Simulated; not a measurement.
Two inputs for SiO2

This input was run with an electronic-structure code:

```yaml
crystal:
  lattice:
    - [5.186797, 0.0, 0.0]
    - [0.0, 8.464716, 0.0]
    - [-2.551056, 0.0, 4.561638]
  atoms:
    - { symbol: Si, position: [0.622418, 0.93879, 0.352393] }
    - { symbol: Si, position: [0.377582, 0.43879, 0.647607] }
    - { symbol: Si, position: [0.289101, 0.06358, 0.685681] }
    - { symbol: Si, position: [0.710899, 0.56358, 0.314319] }
    - { symbol: O, position: [0.938629, 0.026641, 0.529064] }
    - { symbol: O, position: [0.061371, 0.526641, 0.470936] }
    - { symbol: O, position: [0.440817, 0.012241, 0.026405] }
    - { symbol: O, position: [0.563709, 0.465108, 0.476241] }
    - { symbol: O, position: [0.333517, 0.251141, 0.665983] }
    - { symbol: O, position: [0.559183, 0.512241, 0.973595] }
    - { symbol: O, position: [0.436291, 0.965108, 0.523759] }
    - { symbol: O, position: [0.666483, 0.751141, 0.334017] }
kpoints:
  mp_grid: { grid: [5, 4, 5], shift: [0.5, 0.5, 0.5] }
scf:
  occupations: { method: fermi_dirac, width: 0.02 }
hamiltonian:
  xc: pbe
  pseudopotentials: { kind: paw }
output:
  forces: true
  stress: true
  populations: true
  efg: { quadrupole_moments_barn: { O: -0.02558 }, contact_densities: true }
```

```sh
dft run input.yaml --threads 4 --pin off --max-ram 8192MiB --backend cpu --events-out ev --progress --plain --runs-dir out
```

It converged. Of its output the block on the nuclei alone is shown, without the SCF iterations, energies, forces and stress (one atom of each set):

```
--- PAW observables at the nuclei: V_zz in 10²¹ V/m², potentials from the cell's mean, atoms counted from 1 ---
  atom   1  Si V_zz =    +0.234633   η = 0.1573   by run symmetry: allowed
            electrostatic potential = -1352.058776 V   contact ρ = 12800.374998 e/Å³
  atom   3  Si V_zz =    +0.202790   η = 0.4156   by run symmetry: allowed
            electrostatic potential = -1352.056488 V   contact ρ = 12800.378291 e/Å³
  atom   5  O  V_zz =   +10.470775   η = 0.0524   by run symmetry: allowed   C_q = -6.4764 MHz
            electrostatic potential = -616.702931 V   contact ρ = 2152.914932 e/Å³
  atom   7  O  V_zz =   +10.635827   η = 0.0199   by run symmetry: allowed   C_q = -6.5785 MHz
            electrostatic potential = -616.696128 V   contact ρ = 2152.738933 e/Å³
  atom   8  O  V_zz =   +10.288671   η = 0.0827   by run symmetry: allowed   C_q = -6.3638 MHz
            electrostatic potential = -616.708360 V   contact ρ = 2153.096302 e/Å³
  atom   9  O  V_zz =   +10.675003   η = 0.0036   by run symmetry: allowed   C_q = -6.6027 MHz
            electrostatic potential = -616.677847 V   contact ρ = 2152.659529 e/Å³
```

Task: Can these gradients be trusted, and how do they compare with a run on standard settings?

Result: They agree with the standard run. Against the standard input the change is `kpoints.mp_grid.grid`: [4, 3, 4] → [5, 4, 5]; `kpoints.mp_grid.shift`: not typed → [0.5, 0.5, 0.5]. A site carries the number of its first atom; V_zz in 10²¹ V/m².

```csv
site,V_zz standard,η standard,V_zz here,η here
Si1,0.23,0.16,0.23,0.16
Si3,0.20,0.42,0.20,0.42
O5,10.47,0.05,10.47,0.05
O7,10.64,0.02,10.64,0.02
O8,10.29,0.08,10.29,0.08
O9,10.68,0.00,10.68,0.00
```

All printed values agree. SCF iterations: 6 and 7.

Time and hardware: of two timed runs behind this (inputs of 12 atoms), the shorter took 2.8 s of wall time and the longer 3.3 s, on 4 threads of AMD EPYC 9R45 (Zen 5). The hosts were shared, and the program was a development build.
